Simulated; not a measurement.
TlCl:

```
Tl Cl
1.0
     3.83400    0.00000    0.00000
     0.00000    3.83400    0.00000
     0.00000    0.00000    3.83400
Tl Cl
1 1
Direct
  0.00000 0.00000 0.00000
  0.50000 0.50000 0.50000
```

Base run:

| Item | Value |
| --- | --- |
| Program | unnamed code |
| Functional | PBEsol |
| Potentials or basis | built-in PAW |
| Cutoff | 420 eV (not typed: the program's choice for these potentials) |
| k mesh | 7 × 7 × 7 |
| Occupations | fermi-dirac, width 0.05 eV |
| Spin | no spin polarisation |

Its results: pressure -1.4 GPa.

Q: The run is repeated on the same cell with these changes: functional from PBEsol to PBE. What comes out?

A: Pressure 1.3 GPa.

PBE binds less tightly than PBEsol, so the same cell stands under more pressure.

Caveats: the PAW data sets come from PBE, with cores solved anew for the run's functional, which leaves a small shift of forces and pressure (some runs).

Wall-clock times with 2 atoms in the input: PBE band structure, 1.3 s; PBEsol band structure, 1.4 s. They ran on 2 threads of Arm Neoverse V2. This isn't a like-for-like benchmark. The hosts were shared, so the times are rough. The program was a development build.
